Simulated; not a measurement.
Runs of the program on CrCl3. Symmetry: R-3, No. 148, trigonal system. Conventional cell: a = 5.996 Å, b = 5.996 Å, c = 17.885 Å, α = 90.00°, β = 90.00°, γ = 120.00°. Around Cr (site symmetry 3) lie 6 Cl at 2.35 Å. Cl (site symmetry 1) has 2 Cr at 2.35 Å as nearest neighbours. The cell is a database's computed one.

| task | level | U | cell | hubbard projectors | double counting | gap on the mesh (eV) | pressure (GPa) | moment (μB) | largest force (eV/Å) |
| --- | --- | --- | --- | --- | --- | --- | --- | --- | --- |
| projected density of states | PBEsol | - | as given | - | - | 1.57 | -1.9 | 6.00 | 0.33 |
| relaxation of cell and atoms | PBEsol | - | relaxed | - | - | 1.66 | 0.0 | 6.00 | - |
| projected density of states | PBEsol+U | Cr d U = 6 eV | as given | ortho-atomic (the default) | fll (the default) | 2.27 | 1.3 | 6.00 | 0.18 |
| projected density of states | PBEsol+U | Cr d U = 2 eV | as given | ortho-atomic (the default) | fll (the default) | (b) | -0.9 | 6.00 | (c) |
| projected density of states | PBEsol+U | Cr d U = 8 eV | as given | ortho-atomic (the default) | fll (the default) | 2.13 | 2.6 | 6.00 | 0.38 |
| projected density of states | PBEsol+U | Cr d U = 5 eV | as given | ortho-atomic (the default) | fll (the default) | 2.31 | (d) | 6.00 | 0.09 |
| projected density of states | PBEsol+U | Cr d U = 1 eV | as given | ortho-atomic (the default) | fll (the default) | (a) | -1.4 | 6.00 | 0.25 |
| projected density of states | PBEsol+U | Cr d U = 3 eV | as given | ortho-atomic (the default) | fll (the default) | 2.21 | -0.4 | 6.00 | 0.09 |

Alike in all rows: potentials or basis built-in PAW; spin collinear, ferromagnetic start; k mesh 6 × 6 × 6; cutoff (eV) 420; smearing fermi-dirac 0.05 eV.

Fill in the values left out.

(a) 1.86; (b) 2.07; (c) 0.17; (d) 0.7.

Caveats: only a ferromagnetic start was run, and an antiferromagnetic order may lie lower in energy; the PAW data sets come from PBE, with cores solved anew for the run's functional, which leaves a small shift of forces and pressure; the density of states is complete only up to the lowest level of the last band computed (some runs); the magnetic or orbital state may not be the lowest (some runs); the plane-wave basis is chosen anew once the cell has moved, so the energies of steps on either side of that aren't comparable (some runs).

A k mesh can miss the band edges.

Not every run made on this cell is shown here.

Run times: 8 timed runs behind this (inputs of 8 atoms) took 52 s to 1.9 min of wall time each (median 60 s), on 4 threads of Arm Neoverse V2. Among them: PBEsol cell relaxation, 1.9 min. Launch command: `dft run input.yaml --threads 4 --pin off --max-ram 11264MiB --backend cpu --events-out ev --progress --plain --runs-dir out`. The hosts were shared with other jobs. The program was a development build.
